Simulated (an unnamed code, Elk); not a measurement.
## TiNi by two all-electron programs

```
Ti Ni
1.0
     2.98807    0.00000    0.00000
     0.00000    2.98807    0.00000
     0.00000    0.00000    2.98807
Ti Ni
1 1
Direct
  0.50000 0.50000 0.50000
  0.00000 0.00000 0.00000
```

Atoms are numbered in the order listed.

The cell is the one relaxed in the Materials Project (mp-571), not relaxed further here; entries there can be hypothetical.

Spin polarisation is left out, and whether a magnetic state lies lower isn't shown here.

Levels of theory: DFT, PBE, all-electron LAPW, scalar-relativistic (unnamed code); DFT, PBE, all-electron APW+lo, Dirac cores, scalar-relativistic bands (Elk 11.2.3 with local patches).

For LAPW: a Γ-centred 14×14×14 k mesh, Fermi–Dirac smearing of 0.05 eV, basis error target 1 meV/atom, no spin polarisation. Elk uses a Γ-centred 10×10×10 k mesh, Fermi–Dirac smearing of 0.0816 eV, R·Kmax = 8 on the mean sphere radius, lmax = 10.

Levels are in eV from the Fermi level of each run, named by the unnamed code's filling and matched by band index.

Task: Give the gap or its absence and band levels at some symmetry points as each program finds them.

Result: Gap: none: bands cross the Fermi level, a metal.
```csv
quantity,unnamed code,Elk,difference
"third level below zero at X (0.000, 0.500, 0.000)",-1.667,-1.674,-0.007
"highest filled level at X (0.000, 0.500, 0.000)",-0.590,-0.602,-0.012
"lowest empty level at X (0.000, 0.500, 0.000)",0.638,0.635,-0.003
"third level below zero at M (0.500, 0.500, 0.000)",-2.746,-2.758,-0.012
"highest filled level at M (0.500, 0.500, 0.000)",-0.722,-0.738,-0.016
"lowest empty level at M (0.500, 0.500, 0.000)",0.459,0.440,-0.019
"third empty level at M (0.500, 0.500, 0.000)",0.936,0.924,-0.012
"third level below zero at R (0.500, 0.500, 0.500)",-2.165,-2.178,-0.013
"highest filled level at R (0.500, 0.500, 0.500)",-1.237,-1.252,-0.015
"lowest empty level at R (0.500, 0.500, 0.500)",3.148,3.141,-0.007
```

Task: How closely do the listed levels (all under 8 eV) agree, and where least?

Result: On average within 12 meV; the largest difference is 19 meV, for the lowest empty level at M (0.500, 0.500, 0.000). Mesh, smearing or basis can differ between the runs, so the differences give a measure of numerical error and don't rank the programs.

Wall-clock with 2 atoms in the input: unnamed code, 31 s, on one thread (processor not recorded). The unnamed code was a development build.
